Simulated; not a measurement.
# Electron masses and the choice of a transistor channel

Plane-wave DFT, PBE, scalar-relativistic PAW potentials, cutoff 420 eV, no spin-orbit coupling; no spin polarisation. Relaxed crystals whose conduction band edge is a single valley at Γ; masses by central differences along the Cartesian axes of the standard setting.

```tsv
crystal	gap (eV)	gap kind	m_x	m_y	m_z (mₑ)
ZnSe (F-43m)	1.15	direct	0.0906	0.0906	0.0906
MgO (Fm-3m)	4.46	direct	0.337	0.337	0.337
ZnSnO₃ (R3c)	1.10	direct	0.178	0.178	0.17
Si₃N₄ (P6_3/m)	4.25	indirect	1.46	1.46	0.218
ZnO (P6_3mc)	0.74	direct	0.137	0.137	0.138
AlN (P6_3mc)	4.03	direct	0.296	0.296	0.282
```

Question: Take a film 5 nm thick, normal along z, current along x, at 300 K. Work out the injection velocity, the density-of-states capacitance and the confinement shift.

Answer: For a non-degenerate gas v_T = √(2k_BT/πm_x) = 5.38×10⁶ cm/s ÷ √(m_x/mₑ); one valley with both spins has C_Q = e²√(m_x m_y)/πħ² = 66.9 μF/cm² × √(m_x m_y)/mₑ; hard walls lift the first subband by ħ²π²/(2m_z t²) = 376 meV nm² ÷ (t² m_z/mₑ).
| crystal | v_T (10⁷ cm/s) | C_Q (μF/cm²) | shift (meV) |
| --- | --- | --- | --- |
| ZnSe (F-43m) | 1.79 | 6.1 | 166 |
| MgO (Fm-3m) | 0.93 | 22.5 | 45 |
| ZnSnO₃ (R3c) | 1.28 | 11.9 | 88 |
| Si₃N₄ (P6_3/m) | 0.45 | 97.7 | 69 |
| ZnO (P6_3mc) | 1.45 | 9.2 | 109 |
| AlN (P6_3mc) | 0.99 | 19.8 | 53 |

Question: With a gate oxide of 1 nm equivalent thickness (3.45 μF/cm²), which gives the most current per gate overdrive in the ballistic limit?

Answer: The gate capacitance is the series value C_G = 1/(1/C_ox + 1/C_Q), and the current goes as C_G v_T: ZnSe (F-43m) 1.00, ZnO (P6_3mc) 0.93, ZnSnO₃ (R3c) 0.87, AlN (P6_3mc) 0.74, MgO (Fm-3m) 0.71, Si₃N₄ (P6_3/m) 0.38 (relative). For an isotropic mass C_G v_T peaks where C_Q = C_ox, at about 0.05 mₑ. This measure doesn't part those within 10 % of the top value: ZnSe (F-43m), ZnO (P6_3mc). C_Q is the degenerate value and v_T the non-degenerate one; at high drain bias only forward-going states fill, which halves C_Q, while degeneracy raises the velocity, so values within about 10 % of each other aren't ranked. Scattering and the charge centroid are left out, and so are side valleys, which confinement lifts less and can make the lowest. Members with gaps over 3 eV here are hard to dope and contact. Semilocal functionals give gaps too small and so, as a rule, masses too light.

Cost: about 11 core-minutes for the runs cited, on Arm Neoverse V1, AMD EPYC 9R45 (Zen 5), Intel Xeon Platinum 8375C (Ice Lake) and other processors (shared hosts).